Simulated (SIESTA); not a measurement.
Runs of SIESTA 5.4.2 on Au. Symmetry: Fm-3m, No. 225, cubic system. The conventional cell has a = 4.070 Å, b = 4.070 Å, c = 4.070 Å, α = 90.00°, β = 90.00°, γ = 90.00°. Au (site symmetry m-3m) is surrounded by 12 Au at 2.88 Å. 

```tsv
level	potentials or basis	spin	k mesh	energy shift	gap on the mesh (eV)	pressure (GPa)
PBE	PseudoDojo 0.4 standard (PBE files), DZ (energy shift 0.002 Ry)	off	11 × 11 × 11	0.002 Ry	none	(a)
PBE	PseudoDojo 0.4 standard (PBE files, fully relativistic), DZP (energy shift 0.002 Ry)	non-collinear, zero start, SOC	8 × 8 × 8	0.002 Ry	none	(b)
PBE	SG15 1.2 (PBE files) or PseudoDojo by element, DZP (energy shift 0.002 Ry)	off	11 × 11 × 11	0.002 Ry	none	12.0
LDA	PseudoDojo 0.4 standard (LDA files), DZP (energy shift 0.002 Ry)	off	11 × 11 × 11	0.002 Ry	none	-1.9
PBE	PseudoDojo 0.4 standard (PBE files), TZDP (energy shift 0.01 Ry)	off	11 × 11 × 11	0.01 Ry	none	5.8
PBE	PseudoDojo 0.4 standard (PBE files), SZ (energy shift 0.002 Ry)	off	11 × 11 × 11	0.002 Ry	none	42.7
```

Alike in all rows: task band structure; cell as given; smearing fermi-dirac 0.05 eV; grid cutoff 800 Ry.

Q: Estimate the missing entries.

A: (a) 10.7; (b) -3.2.

Caveats: the basis of atomic orbitals isn't converged, which shifts pressures, moduli and gaps; semicore shells carry a single zeta, which can move pressures by several GPa and volumes by a few percent (some runs); spin-orbit coupling is left out, which moves the levels of the heavy elements (some runs); the basis has no polarisation orbitals (some runs); the pressure on the cell as given is tens of GPa (some runs); short orbitals over semicore shells can move pressures by several GPa (some runs).

A k mesh can miss the band edges, and rows without SOC leave out spin-orbit coupling on Au.

A gap of «none» marks a metal or a gap under the smearing width.

Wall-clock times: PBE band structure (4 runs), 3.2 to 14 s each; LDA band structure, 13 s; PBE band structure with spin-orbit coupling, 30 s. They ran on one thread of Arm Neoverse V2. Launch command of the longest: `siesta Au.fdf > Au.out 2>&1`. Each time covers all that its run computed. The hosts were shared, so the times are rough.
